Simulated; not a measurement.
AlN with arsenic replacing N: what each run costs

AlN with arsenic replacing N, neutral cell. Cell: 32 atoms, space group P3m1, a = 6.226 Å, b = 6.226 Å, c = 9.962 Å, α = 90.00°, β = 90.00°, γ = 120.00°.

All runs are DFT with the program on 1 thread of AMD EPYC 9R14 (Zen 4) (x86_64; 4 cores open to the job, memory cap 3.0 GiB, no GPU), a shared host.

**Question.** Rank the runs by wall time, shortest first.
A. relaxation of the ions, PBE, 420 eV, 4×4×2 k-points, smearing 0.01 eV
B. single point, PBE, 420 eV, 4×4×2 k-points, smearing 0.01 eV
C. single point at relaxed positions, r2SCAN, 500 eV, 4×4×2 k-points, smearing 0.01 eV

**Answer.** B (25 s, 0.69 GiB), C (41 s, 1.3 GiB), A (67 s, 0.78 GiB).
